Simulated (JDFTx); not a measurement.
HgS:

```xyz
2
Lattice="0.0000 2.9259 2.9259 2.9259 0.0000 2.9259 2.9259 2.9259 0.0000" Properties=species:S:1:pos:R:3 pbc="T T T"
Hg    0.0000    0.0000    0.0000
S     4.3888    4.3888    4.3888
```

Measurements of this composition are mostly on another form, of space group No. 152.

```yaml
Program: JDFTx 1.7.0 (patched build)
Task: single point
Functional: PBE
Potentials_or_basis: PseudoDojo-SR-PBE-0.5-standard
Cutoff: 898 eV
Density_cutoff: 3592 eV
k_mesh: 8 × 8 × 8
Occupations: fermi-dirac, width 0.05 eV
Spin: no spin polarisation
```

On this cell: pressure 4.1 GPa; largest force zero by symmetry; band gap on the k mesh none (metal or under the smearing width).

The same run follows on a disturbed copy (atoms moved at random, drawn with an rms of 0.05 Å):

```
CELL_PARAMETERS angstrom
0.00000 2.92585 2.92585
2.92585 0.00000 2.92585
2.92585 2.92585 0.00000
ATOMIC_POSITIONS crystal
Hg 0.00555 0.99934 0.99133
S 0.74504 0.74647 0.76036
```

**Question.** What does the disturbed cell give?

**Answer.** The energy (extrapolated to zero smearing) moves by +3.3 meV/atom; pressure 4.2 GPa; largest force 0.190 eV/Å; band gap on the k mesh none (metal or under the smearing width).

Forces in eV/Å, atoms in the order of the input:
```
Hg   0.143  0.054 -0.113
S   -0.142 -0.054  0.113
```

Stress tensor (GPa, compression positive):
```
 4.21 -0.67  0.36
-0.67  4.26  0.84
 0.36  0.84  4.23
```

Caveats: the empty levels aren't tightly converged; forces may be off by hundredths of an eV/Å (some runs).

Of two timed runs behind this (PBE single point; inputs of 2 atoms), the shorter took 2.2 min of wall time and the longer 19 min, on one thread of Arm Neoverse V1. Launch command: `jdftx -c 1 -i HgS.in -o HgS.out`. The hosts were shared with other jobs, which can slow a run.
